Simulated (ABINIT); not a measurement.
# AlP (F-43m) in ABINIT: reference runs

Aim: a first look at AlP with PBE, on the cell as given and on a disturbed one.

Program: ABINIT 10.8.3 (patched build). These are calculated values, not measurements. Logs are shortened: lines on timing, memory, paths and dates and some standing lists are left out, and cuts for length are marked. The log counts tension as positive stress, the text compression.

**The experiment to reproduce.**

A printed reference work, data compilation reports, for a bulk crystal of AlP at 4.2 K: band gap 2.505 eV (indirect).

The results are compared with them further down.

### 1 The crystal as given

It takes space group F-43m (No. 216, cubic). The conventional cell has a = 5.451 Å, b = 5.451 Å, c = 5.451 Å, α = 90.00°, β = 90.00°, γ = 90.00°. P (site symmetry -43m) is surrounded by 4 Al at 2.36 Å. Al (site symmetry -43m) is surrounded by 4 P at 2.36 Å.

### 2 Single point, PBE

run.abi

```
pp_dirpath "./"
pseudos "P.GGA_PBE-JTH.xml, Al.GGA_PBE-JTH.xml"

acell 3.8544390642 3.8544390642 3.8544390642 Angstrom
rprim
     0.0000000000     0.7071067812     0.7071067812
     0.7071067812     0.0000000000     0.7071067812
     0.7071067812     0.7071067812     0.0000000000
ntypat 2
znucl 15 13
natom 2
typat 1 2
xred
     0.7500000000     0.7500000000     0.7500000000
     0.0000000000     0.0000000000     0.0000000000

ecut 20.0
pawecutdg 40.0

kptopt 1
ngkpt 8 8 8
nshiftk 1
shiftk 0.0 0.0 0.0

ixc 11

nband 8
occopt 3
tsmear 0.05 eV

nstep 100
tolvrs 1.0e-9

iomode 3
prtwf 0
prtden 0
prteig 0
prtebands 0
```

Potentials or basis: JTH PAW PBE v2.0.

On the command line:

```bash
$ abinit run.abi > log 2>&1
```

run.abo:

```text
.Version 10.8.3 of ABINIT
 Symmetries : space group F-4 3 m (#216); Bravais cF (face-center cubic)
================================================================================
 Values of the parameters that define the memory need of the present run
     intxc =       0    ionmov =       0      iscf =      17    lmnmax =       8
     lnmax =       4     mgfft =      30  mpssoang =       2    mqgrid =    3001
     natom =       2  nloc_mem =       2    nspden =       1   nspinor =       1
    nsppol =       1      nsym =      24    n1xccc =       1    ntypat =       2
    occopt =       3   xclevel =       2
       mpw =        1185          nfft =       27000          nkpt =          29
 PAW method is used; the additional fine FFT grid is defined by:
   mgfftf=        45    nfftf =     91125
================================================================================
================================================================================

--------------------------------------------------------------------------------
------------- Echo of variables that govern the present computation ------------
--------------------------------------------------------------------------------
 -outvars: echo values of preprocessed input variables --------
            acell      7.2838342003E+00  7.2838342003E+00  7.2838342003E+00 Bohr
              amu      3.09737620E+01  2.69815390E+01
             ecut      2.00000000E+01 Hartree
              ixc          11
         kptrlatt        8    0    0      0    8    0      0    0    8
          kptrlen      5.82706736E+01
            natom           2
            nband           8
            ngfft          30      30      30
          ngfftdg          45      45      45
             nkpt          29
            nstep         100
             nsym          24
           ntypat           2
           occopt           3
        pawecutdg      4.00000000E+01 Hartree
         pawxcdev           0
           prtden           0
        prtebands           0
           prteig           0
            prtwf           0
            rprim      0.0000000000E+00  7.0710678120E-01  7.0710678120E-01
                       7.0710678120E-01  0.0000000000E+00  7.0710678120E-01
                       7.0710678120E-01  7.0710678120E-01  0.0000000000E+00
          spgroup         216
           tolvrs      1.00000000E-09
           tsmear      1.83746611E-03 Hartree
            typat      1  2
           useylm           1
           xangst      4.0882500000E+00  4.0882500000E+00  4.0882500000E+00
                       0.0000000000E+00  0.0000000000E+00  0.0000000000E+00
            xcart      7.7256728343E+00  7.7256728343E+00  7.7256728343E+00
                       0.0000000000E+00  0.0000000000E+00  0.0000000000E+00
             xred      7.5000000000E-01  7.5000000000E-01  7.5000000000E-01
                       0.0000000000E+00  0.0000000000E+00  0.0000000000E+00
            znucl       15.00000   13.00000

================================================================================

[... 124 lines left out ...]
    1      -0.000000000000     -0.000000000000      0.000000000000
    2       0.000000000000      0.000000000000      0.000000000000

 cartesian coordinates (angstrom) at end:
    1      4.08825000002700     4.08825000002700     4.08825000002700
    2      0.00000000000000     0.00000000000000     0.00000000000000

 cartesian forces (hartree/bohr) at end:
    1     -0.00000000000000    -0.00000000000000     0.00000000000000
    2      0.00000000000000     0.00000000000000    -0.00000000000000
 frms,max,avg= 2.1612407E-30 3.2674887E-30   0.000E+00  0.000E+00  0.000E+00 h/b

 cartesian forces (eV/Angstrom) at end:
    1     -0.00000000000000    -0.00000000000000     0.00000000000000
    2      0.00000000000000     0.00000000000000    -0.00000000000000
 frms,max,avg= 1.1113546E-28 1.6802103E-28   0.000E+00  0.000E+00  0.000E+00 e/A
 length scales=  7.283834200338  7.283834200338  7.283834200338 bohr
              =  3.854439064200  3.854439064200  3.854439064200 angstroms
 Fermi (or HOMO) energy (hartree) =   0.22788   Average Vxc (hartree)=  -0.33516
 Eigenvalues (hartree) for nkpt=  29  k points:
 kpt#   1, nband=  8, wtk=  0.00195, kpt=  0.0000  0.0000  0.0000 (reduced coord)
  -0.22532    0.19869    0.19869    0.19869    0.32144    0.36647    0.36647    0.36647
      occupation numbers for kpt#   1
   2.00000    2.00000    2.00000    2.00000    0.00000    0.00000    0.00000    0.00000
 prteigrs : prtvol=0 or 1, do not print more k-points.

--- !EnergyTerms
iteration_state     : {dtset: 1, }
comment             : Components of total free energy in Hartree
kinetic             :  3.38229124836066E+00
hartree             :  9.17946687962629E-01
xc                  : -3.33864330362597E+00
Ewald energy        : -8.73435525359479E+00
psp_core            : -9.39177400540378E-02
local_psp           : -3.47251416752436E+00
PAW spherical_terms :  2.52188021908512E+00
internal            : -8.81731230939076E+00
'-kT*entropy'       : -1.39968891434170E-10
total_energy        : -8.81731230953073E+00
total_energy_eV     : -2.39931290906083E+02
...

--- !EnergyTermsDC
iteration_state     : {dtset: 1, }
comment             : '"Double-counting" decomposition of free energy'
band_energy         :  2.78942235717412E-01
Ewald energy        : -8.73435525359479E+00
psp_core            : -9.39177400540378E-02
xc_dc               : -7.30972471068910E-01
PAW spherical_terms :  4.62993584167305E-01
internal            : -8.81730964483303E+00
'-kT*entropy'       : -1.39968891434170E-10
total_energy_dc     : -8.81730964497299E+00
total_energy_dc_eV  : -2.39931218399774E+02
...

--- !EnergyTermsWithPAWCore
iteration_state     : {dtset: 1, }
comment             : 'Components of total free energy, including PAW core contributions'
Total energy        : -5.84967077990505E+02
Total energy DC     : -5.84967075325947E+02
Total energy (eV)   : -1.59177651003825E+04
Total energy DC (eV): -1.59177650278762E+04
...

 Cartesian components of stress tensor (hartree/bohr^3)
  sigma(1 1)= -9.26125713E-05  sigma(3 2)=  0.00000000E+00
  sigma(2 2)= -9.26125713E-05  sigma(3 1)=  0.00000000E+00
  sigma(3 3)= -9.26125713E-05  sigma(2 1)=  0.00000000E+00

-Cartesian components of stress tensor (GPa)         [Pressure=  2.7248E+00 GPa]
- sigma(1 1)= -2.72475592E+00  sigma(3 2)=  0.00000000E+00
- sigma(2 2)= -2.72475592E+00  sigma(3 1)=  0.00000000E+00
- sigma(3 3)= -2.72475592E+00  sigma(2 1)=  0.00000000E+00

== END DATASET(S) ==============================================================
================================================================================

 -outvars: echo values of variables after computation  --------
            acell      7.2838342003E+00  7.2838342003E+00  7.2838342003E+00 Bohr
           etotal     -8.8173096450E+00
            fcart     -1.6337443682E-30 -8.1687218410E-31  3.2674887364E-30
                       1.6337443682E-30  8.1687218410E-31 -3.2674887364E-30
            rprim      0.0000000000E+00  7.0710678120E-01  7.0710678120E-01
                       7.0710678120E-01  0.0000000000E+00  7.0710678120E-01
                       7.0710678120E-01  7.0710678120E-01  0.0000000000E+00
           strten     -9.2612571285E-05 -9.2612571285E-05 -9.2612571285E-05
                       0.0000000000E+00  0.0000000000E+00  0.0000000000E+00
           xangst      4.0882500000E+00  4.0882500000E+00  4.0882500000E+00
                       0.0000000000E+00  0.0000000000E+00  0.0000000000E+00
             xred      7.5000000000E-01  7.5000000000E-01  7.5000000000E-01
                       0.0000000000E+00  0.0000000000E+00  0.0000000000E+00
 Calculation completed.
```

It took 9.1 s on 1 thread of Arm Neoverse V1, shared host; peak memory 0.09 GiB.

Results:

- Free energy: -239.9312 eV
- Pressure: 2.7 GPa
- Band gap on the k mesh: 1.57 eV, indirect (least direct gap 3.34 eV)
- Valence electrons inside the program's atomic spheres: P 1.62; Al 0.77

### 3 Single point, PBE

run.py

```python
import json, os
import numpy as np
from ase.units import GPa
from ase.calculators.abinit import Abinit, AbinitProfile
from ase import Atoms

atoms = Atoms(['P', 'Al'],
              cell=[[0.0, 2.7255, 2.7255], [2.7255, 0.0, 2.7255], [2.7255, 2.7255, 0.0]],
              scaled_positions=[[0.75, 0.75, 0.75], [0.0, 0.0, 0.0]],
              pbc=True)

profile = AbinitProfile(command='abinit', pp_paths=[os.path.abspath('pseudos')])
params = dict(
    pps='pawxml', xc='PBE',
    ecut=544.2277,
    pawecutdg=1088.4554,
    kptopt=1,
    ngkpt=[8, 8, 8],
    nshiftk=1,
    shiftk=[0.0, 0.0, 0.0],
    ixc=11,
    nband=8,
    occopt=3,
    tsmear=0.05,
    nstep=100,
    tolvrs=1e-09,
    prtwf=0,
    prtden=0,
)

atoms.calc = Abinit(profile=profile, directory='run', **params)
energy = atoms.get_potential_energy()
forces = atoms.get_forces()
stress = atoms.get_stress()
print(f'energy {energy:.6f} eV')
print('forces (eV/A)')
print(np.round(forces, 5))
print('stress (GPa, Voigt, tension positive)', np.round(stress / GPa, 4))
json.dump(dict(energy=energy, forces=forces.tolist(), stress=stress.tolist(), cell=atoms.cell.tolist(), frac=atoms.get_scaled_positions(wrap=False).tolist()), open('results.json', 'w'))
```

Potentials or basis: JTH PAW PBE v2.0.

On the command line:

```bash
$ python run.py
```

What it wrote:

```text
energy -239.931291 eV
forces (eV/A)
[[-0. -0.  0.]
 [ 0.  0. -0.]]
stress (GPa, Voigt, tension positive) [-2.7248 -2.7248 -2.7248  0.      0.      0.    ]
```

abinit.in:

```text
ecut 544.2277 eV
ixc 11
kptopt 1
natom 2
nband 8
ngkpt
8 8 8
nshiftk 1
nsppol 1
nstep 100
occopt 3
pawecutdg 1088.4554 eV
prtden 0
prtwf 0
shiftk
0.0 0.0 0.0
tolvrs 1e-09
tsmear 0.05 eV
#Definition of the unit cell
acell
1.00000000000000 1.00000000000000 1.00000000000000 Angstrom
rprim
0.00000000000000 2.72550000000000 2.72550000000000
2.72550000000000 0.00000000000000 2.72550000000000
2.72550000000000 2.72550000000000 0.00000000000000
chkprim 0 # Allow non-primitive cells
#Definition of the atom types
ntypat 2
znucl 13 15
#Enumerate different atomic species
typat
 2 1
pseudos "./pseudos/Al.GGA_PBE-JTH.xml,
./pseudos/P.GGA_PBE-JTH.xml"
#Definition of the atoms
xcart
7.72567283395282 7.72567283395282 7.72567283395282
0.00000000000000 0.00000000000000 0.00000000000000
chkexit 1 # abinit.exit file in the running directory terminates after the current SCF
```

abinit.abo:

```text
.Version 10.8.3 of ABINIT
 Symmetries : space group F-4 3 m (#216); Bravais cF (face-center cubic)
================================================================================
 Values of the parameters that define the memory need of the present run
     intxc =       0    ionmov =       0      iscf =      17    lmnmax =       8
     lnmax =       4     mgfft =      30  mpssoang =       2    mqgrid =    3001
     natom =       2  nloc_mem =       2    nspden =       1   nspinor =       1
    nsppol =       1      nsym =      24    n1xccc =       1    ntypat =       2
    occopt =       3   xclevel =       2
       mpw =        1185          nfft =       27000          nkpt =          29
 PAW method is used; the additional fine FFT grid is defined by:
   mgfftf=        45    nfftf =     91125
================================================================================
================================================================================

--------------------------------------------------------------------------------
------------- Echo of variables that govern the present computation ------------
--------------------------------------------------------------------------------
 -outvars: echo values of preprocessed input variables --------
            acell      1.8897261259E+00  1.8897261259E+00  1.8897261259E+00 Bohr
              amu      2.69815390E+01  3.09737620E+01
          chkexit           1
          chkprim           0
             ecut      1.99999991E+01 Hartree
              ixc          11
         kptrlatt        8    0    0      0    8    0      0    0    8
          kptrlen      5.82706736E+01
[... 205 lines left out ...]
internal            : -8.81730964483249E+00
'-kT*entropy'       : -1.39968891479581E-10
total_energy_dc     : -8.81730964497246E+00
total_energy_dc_eV  : -2.39931218399759E+02
...

--- !EnergyTermsWithPAWCore
iteration_state     : {dtset: 1, }
comment             : 'Components of total free energy, including PAW core contributions'
Total energy        : -5.84967077990504E+02
Total energy DC     : -5.84967075325947E+02
Total energy (eV)   : -1.59177651003825E+04
Total energy DC (eV): -1.59177650278762E+04
...

 Cartesian components of stress tensor (hartree/bohr^3)
  sigma(1 1)= -9.26125713E-05  sigma(3 2)=  0.00000000E+00
  sigma(2 2)= -9.26125713E-05  sigma(3 1)=  0.00000000E+00
  sigma(3 3)= -9.26125713E-05  sigma(2 1)=  0.00000000E+00

-Cartesian components of stress tensor (GPa)         [Pressure=  2.7248E+00 GPa]
- sigma(1 1)= -2.72475592E+00  sigma(3 2)=  0.00000000E+00
- sigma(2 2)= -2.72475592E+00  sigma(3 1)=  0.00000000E+00
- sigma(3 3)= -2.72475592E+00  sigma(2 1)=  0.00000000E+00

== END DATASET(S) ==============================================================
================================================================================

 -outvars: echo values of variables after computation  --------
            acell      1.8897261259E+00  1.8897261259E+00  1.8897261259E+00 Bohr
           etotal     -8.8173096450E+00
            fcart     -8.1687218410E-31 -6.5349774728E-30  8.1687218410E-31
                       8.1687218410E-31  6.5349774728E-30 -8.1687218410E-31
            rprim      0.0000000000E+00  2.7255000000E+00  2.7255000000E+00
                       2.7255000000E+00  0.0000000000E+00  2.7255000000E+00
                       2.7255000000E+00  2.7255000000E+00  0.0000000000E+00
           strten     -9.2612571349E-05 -9.2612571349E-05 -9.2612571349E-05
                       0.0000000000E+00  0.0000000000E+00  0.0000000000E+00
           xangst      4.0882499998E+00  4.0882499998E+00  4.0882499998E+00
                      -1.5328729852E-10 -1.5328729852E-10 -1.5328729852E-10
             xred      7.4999999997E-01  7.4999999997E-01  7.4999999997E-01
                      -2.8120950013E-11 -2.8120950013E-11 -2.8120950013E-11
 Calculation completed.
```

Run time: 9.7 s. Hardware: 1 thread of Arm Neoverse V1, shared host; peak memory 0.09 GiB.

What came out:

```yaml
Free_energy: -239.9312 eV
Pressure: 2.7 GPa
Band_gap_on_the_k_mesh: 1.57 eV, indirect (least direct gap 3.34 eV)
Valence_electrons_inside_the_program's_atomic_spheres: P 1.62; Al 0.77
```

### 4 Single point, PBE (atoms moved at random, drawn with an rms of 0.05 Å)

run.abi

```
# Pseudopotentials
pp_dirpath "./"
pseudos "P.GGA_PBE-JTH.xml, Al.GGA_PBE-JTH.xml"

# Structure
acell 3*1.0 Angstrom
rprim
     0.0000000000     2.7255000000     2.7255000000
     2.7255000000     0.0000000000     2.7255000000
     2.7255000000     2.7255000000     0.0000000000
ntypat 2
znucl 15 13
natom 2
typat 1 2
xred
     0.7675500000     0.7486220000     0.7309210000
     0.0038790000    -0.0087620000    -0.0015100000
chkprim 0
chksymtnons 0
tolsym 1.0e-6

# Plane-wave basis
ecut 20.0
pawecutdg 40.0

# k points
kptopt 1
ngkpt 8 8 8
nshiftk 1
shiftk 0.0 0.0 0.0

# Exchange and correlation
ixc 11

# Bands and occupations
nband 8
occopt 3
tsmear 0.05 eV

# SCF cycle
nstep 100
tolvrs 1.0e-9

# Output
iomode 3
prtwf 0
prtden 0
prteig 0
prtebands 0
```

Potentials or basis: JTH PAW PBE v2.0.

On the command line:

```bash
$ abinit run.abi > log 2>&1
```

run.abo:

```text
.Version 10.8.3 of ABINIT
 Symmetries : space group P1 (#  1); Bravais aP (primitive triclinic)
================================================================================
 Values of the parameters that define the memory need of the present run
     intxc =       0    ionmov =       0      iscf =      17    lmnmax =       8
     lnmax =       4     mgfft =      30  mpssoang =       2    mqgrid =    3001
     natom =       2  nloc_mem =       2    nspden =       1   nspinor =       1
    nsppol =       1      nsym =       1    n1xccc =       1    ntypat =       2
    occopt =       3   xclevel =       2
       mpw =        1185          nfft =       27000          nkpt =         260
 PAW method is used; the additional fine FFT grid is defined by:
   mgfftf=        45    nfftf =     91125
================================================================================
================================================================================

--------------------------------------------------------------------------------
[... 246 lines left out ...]
- sigma(2 2)= -2.95204229E+00  sigma(3 1)=  5.19835295E-01
- sigma(3 3)= -2.76899165E+00  sigma(2 1)= -2.07946542E+00

== END DATASET(S) ==============================================================
================================================================================

 -outvars: echo values of variables after computation  --------
            acell      1.8897261259E+00  1.8897261259E+00  1.8897261259E+00 Bohr
           etotal     -8.8164862016E+00
            fcart      6.0630148774E-03  3.1793982837E-03 -1.1850637479E-02
                      -6.0630148774E-03 -3.1793982837E-03  1.1850637479E-02
            rprim      0.0000000000E+00  2.7255000000E+00  2.7255000000E+00
                       2.7255000000E+00  0.0000000000E+00  2.7255000000E+00
                       2.7255000000E+00  2.7255000000E+00  0.0000000000E+00
           strten     -9.9041898243E-05 -1.0033787802E-04 -9.4116113315E-05
                       3.5669482047E-05  1.7668842532E-05 -7.0679592875E-05
           xangst      4.0324944465E+00  4.0840827105E+00  4.1323267860E+00
                      -2.7996336000E-02  6.4567095000E-03 -1.3308616500E-02
             xred      7.6755000000E-01  7.4862200000E-01  7.3092100000E-01
                       3.8790000000E-03 -8.7620000000E-03 -1.5100000000E-03
 Calculation completed.
```

It took 65 s on 1 thread of Arm Neoverse V1, shared host; peak memory 0.16 GiB.

Results:

- Free energy: -239.9088 eV
- Pressure: 2.9 GPa
- Largest force: 0.704 eV/Å
- Band gap on the k mesh: 1.39 eV, indirect (least direct gap 3.17 eV)
- Valence electrons inside the program's atomic spheres: P 1.61; Al 0.77

Forces on the atoms (eV/Å):
```
P    0.312  0.163 -0.609
Al  -0.312 -0.163  0.609
```

A k mesh can miss the band edges.

### 5 Comparison with measurements

Step 2. Measured gap of AlP: 2.505 eV (indirect; 4.2 K; a printed reference work, data compilation). This calculation gives 1.57 eV (-0.94 eV). The value is that of PBE on a finite k mesh, which can miss the band edges, without temperature or zero-point motion. Semilocal functionals fall short of measured gaps as a rule.

Step 3. Against the measured gap of AlP, 2.505 eV (indirect; 4.2 K; a printed reference work, data compilation), the calculated 1.57 eV is off by -0.94 eV. The value is that of PBE on a finite k mesh, which can miss the band edges, without temperature or zero-point motion. Semilocal functionals fall short of measured gaps as a rule.
